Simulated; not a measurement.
NaVCdO₄: field gradients at two levels of theory

Cell: a computed structure from the Materials Project (it need not be an observed phase), atoms as given.

```cif
data_NaVCdO4
_symmetry_space_group_name_H-M 'Cmcm'
_symmetry_Int_Tables_number 63
_cell_length_a 5.8250
_cell_length_b 9.1448
_cell_length_c 7.0336
_cell_angle_alpha 90.000
_cell_angle_beta 90.000
_cell_angle_gamma 90.000
loop_
_atom_site_label
_atom_site_type_symbol
_atom_site_symmetry_multiplicity
_atom_site_Wyckoff_symbol
_atom_site_fract_x
_atom_site_fract_y
_atom_site_fract_z
Na Na 4 c 0.5000 0.1818 0.2500
V V 4 c 0.5000 0.1495 0.7500
Cd Cd 4 a 0.0000 0.0000 0.5000
O7 O 8 g 0.7423 0.9638 0.2500
O11 O 8 f 0.5000 0.2574 0.5548
```

One atom of each set is listed; the run and its k-mesh use a cell of 14 atoms with edges of 5.42, 5.42, 7.03 Å.

First run. Method: Kohn–Sham DFT, PBE, plane waves and PAW, scalar-relativistic, 420 eV cutoff, Γ-centred 4×4×3 k-points, Fermi–Dirac smearing 0.02 eV.

```
site  V_zz (10²¹ V/m²)     η
  Na             -1.59  0.50
   V             -0.75  0.01
  Cd              4.20  0.63
  O7             -2.31  0.82
 O11              2.75  0.01
```

Second run. The same atoms and settings, except that the functional is r2SCAN and the cutoff is 500 eV.

Question: What does the second run give?

Answer: 

| site | V_zz | η | change of V_zz |
| --- | --- | --- | --- |
| Na | -1.71 | 0.50 | -0.12 |
| V | -0.72 | 0.25 | +0.03 |
| Cd | 4.54 | 0.66 | +0.34 |
| O7 | -2.24 | 0.99 | +0.07 |
| O11 | 2.79 | 0.03 | +0.04 |

The largest change of V_zz is on Cd, from 4.20 to 4.54. In per cent, |V_zz| changes by +7 on Na, -4 on V, +8 on Cd, -3 to +1 on O (all sites that start above 0.5). Where |V_zz| stays above 0.1, η moves most on V, from 0.01 to 0.25.

Without spin–orbit coupling (the program notes it for Cd) the gradients can shift by some per cent, and by up to a factor of two, as the program warns.
For the second run: The largest force is 0.4 eV/Å, so the atoms aren't at the calculated equilibrium and relaxing them would move these values.

Time and hardware: of two timed runs behind this (inputs of 14 atoms), the shorter took 17 s of wall time and the longer 36 s, on one thread of Arm Neoverse V2. Launch command: `dft run input.yaml --threads 1 --pin off --max-ram 2560MiB --backend cpu --events-out ev --progress --plain --runs-dir out`. The hosts were shared, so the times are rough. The program was a development build.
